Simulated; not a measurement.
# HfS2: equation of state with PBE

HfS2:

```
CELL_PARAMETERS angstrom
3.63966 0.00000 0.00000
-1.81983 3.15204 0.00000
0.00000 0.00000 6.05556
ATOMIC_POSITIONS crystal
Hf 0.00000 0.00000 0.00000
S 0.33333 0.66667 0.23605
S 0.66667 0.33333 0.76395
```

The cell is a database's computed one.

* Program: an electronic-structure code
* Task: equation of state
* Functional: PBE
* Potentials or basis: PseudoDojo standard
* Cutoff: 789 eV
* Density cutoff: 3157 eV
* k mesh: 8 × 8 × 5
* Occupations: fermi-dirac, width 0.05 eV
* Spin: no spin polarisation

```json
{
  "Equilibrium volume": "23.59 Å³/atom",
  "Bulk modulus at fixed shape and positions": "91 GPa",
  "Pressure derivative of the bulk modulus": "4.0"
}
```

Energy against volume, from the lowest point:
```tsv
volume (Å³/atom)	energy (meV/atom)
21.768	45.70
22.231	24.51
22.694	10.26
23.157	2.28
23.620	0.00
24.084	2.86
24.547	10.39
```

All runs of the series together: 22 s on 2 threads of Arm Neoverse V2, with other jobs on the host.

Caveat: the cell was scaled at fixed shape and fractional positions, which overstates the stiffness of a crystal with free parameters, most of all of layers and chains; this functional lacks dispersion, which binds the layers, so the pressure and a relaxed spacing across them are unreliable. Spin-orbit coupling is left out, which matters for the levels of Hf.
